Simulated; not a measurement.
# Stiffness of MnPd from strained cells

```
CELL_PARAMETERS angstrom
3.11013 0.00000 0.00000
0.00000 3.11013 0.00000
0.00000 0.00000 3.11013
ATOMIC_POSITIONS crystal
Mn 0.00000 0.00000 0.00000
Pd 0.50000 0.50000 0.50000
```

Atoms are numbered in the order listed.

Structure from Materials Project entry mp-1902 (possibly hypothetical), not relaxed further.

The magnetic state is the one reached from the start moments; no search over orders was made, so it needn't be the ground state.

These are results of DFT, r2SCAN, all-electron LAPW, scalar-relativistic, not measurements.

Sampling and basis: a Γ-centred 11×11×11 k mesh, Fermi–Dirac smearing of 0.05 eV, basis error target 0.25 meV/atom, spin-polarised from start moments Mn1 4 μB.

The unstrained cell is at 0.39 GPa. Large strains and very small stresses are left out. Each strain is applied once, with fractional coordinates held (clamped ions), and σ below is the change of stress, positive in tension. One finite strain gives stress–strain coefficients at this pressure with an error of the order of the strain times third-order constants, a few per cent for each per cent of strain. In a metal the k mesh adds noise of tens of per cent to soft shears.

Problem. Estimate the stiffness probed by this change, and the stress that it gives: xy engineering shear strain of -3 %.

Solution. σxy = -2.36 GPa and γxy = 2εxy = -0.0300, so C44 (clamped ions) = σxy/γxy = 79 GPa.

Run times: of two timed runs behind this (inputs of 2 atoms), the shorter needed 59 s of wall time and the longer 3.8 min, on one thread (processor not recorded). The program was a development build.
